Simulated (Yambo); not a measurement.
## AlAs in Yambo: convergence with bands in self energy

The system is AlAs.

```
As Al
1.0
     0.00000    2.83040    2.83040
     2.83040    0.00000    2.83040
     2.83040    2.83040    0.00000
As Al
1 1
Cartesian
  4.2456 4.2456 4.2456
  0.0000 0.0000 0.0000
```

- Program: Yambo 5.3.0
- Task: G0W0 quasiparticle levels
- Functional: LDA
- Potentials or basis: PseudoDojo 0.4.1 SR LDA standard
- Cutoff: 1088 eV
- Density cutoff: 4354 eV
- k mesh: 6 × 6 × 6
- Occupations: fixed
- Spin: no spin polarisation
- k mesh of the self-consistent run: 8 × 8 × 8
- Form of the LDA: PW92
- Random integration of the Coulomb term: yes
- Direction of the field or of q to 0: x + y + z
- Broadening: 0.1 eV
- States corrected: Γ and the k points of the band edges
- Frequency dependence of W: plasmon pole
- Terminator of the band sum in the self-energy: none
- Quasiparticle equation: linearised (Newton)
- Imaginary frequency of the plasmon-pole fit: 27.2114 eV
- Bands in the response: 159
- Bands in the self-energy: 29
- Cutoff of the response matrix: 6 Ry
- Cutoff of exchange and Vxc: 80 Ry
- Bands corrected (first, last): [8, 10]

These are the settings of the first run; the series varies bands in self energy, with any setting tied to it.

**Question.** The values tried are 29, 49, 89, 159, loosest first. From which on does the quasiparticle gap at the points computed stay within 0.05 eV of the tightest run that finished?

**Answer.** From 89 on.

| bands in self energy | quasiparticle gap at the points computed (eV) |
| --- | --- |
| 29 | 2.154 |
| 49 | 2.258 |
| 89 | 2.318 |
| 159 | 2.335 |

The tightest run that finished is the yardstick and may itself not be fully converged.

Caveat, for the tightest run too: the potentials hold a filled d shell without the s and p states of that shell, which can shift GW gaps by tenths of an eV, either way; this version prints the column dSc/dw multiplied by 27.2.

Timing: 4 timed runs behind this (inputs of 2 atoms) took 26 s to 1.8 min of wall time each, on one thread of Arm Neoverse V1. The hosts were shared, so the times are rough. The ground-state runs before Yambo's aren't counted.
